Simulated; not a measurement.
Phonon spectrum of TiTe

These are results of DFT PBE, scalar-relativistic, plane waves, PAW, not measurements. Cutoff 420 eV, 12×12×6 k-points (Γ-centred), Fermi-Dirac smearing of 0.15 eV. No spin polarisation. Phonons by linear response, acoustic sum rule imposed.

Equilibrium structure at this level:
```yaml
crystal:
  lattice:
    - [3.71546, 0.00000, 0.00000]
    - [-1.85773, 3.21769, 0.00000]
    - [0.00000, 0.00000, 7.21293]
  atoms:
    - { symbol: Ti, position: [0.00000, 0.00000, 0.00000] }
    - { symbol: Ti, position: [0.00000, 0.00000, 0.50000] }
    - { symbol: Te, position: [0.33333, 0.66667, 0.25000] }
    - { symbol: Te, position: [0.66667, 0.33333, 0.75000] }
```

It was relaxed at this level from a cell as deposited in COD. In a metal, frequencies and elastic constants depend on the k mesh and the smearing, soft modes and shear constants most. Spin–orbit coupling is left out, which matters for heavy elements. The q mesh is coarse, so values between its points are rough.

Force constants from linear response on a 2×2×1 q mesh.

**Question.** Is the structure dynamically stable on this mesh?

**Answer.** No: at q = (0.000, -0.500, 0.000) a mode is imaginary, 50i cm⁻¹.

**Question.** Give the frequencies (cm⁻¹; i marks imaginary ones) at the irreducible q points, in fractions of the reciprocal vectors.

**Answer.**
```csv
q,star,frequencies
0.000 0.000 0.000,1,0 0 0 123 123 154 198 198 211 212 212 232
0.000 -0.500 0.000,3,50i 78 110 131 141 156 161 170 192 201 216 247
```

Timing: the PBE phonon run behind this took 10 min of wall time on one thread of Intel Xeon at 2.7 GHz, with a peak memory of 1.8 GiB. Command: `dft run input.yaml --threads 1 --pin off --max-ram 2560MiB --backend cpu --events-out ev --progress --plain --runs-dir out`. The host was shared with other jobs. The program was a development build.
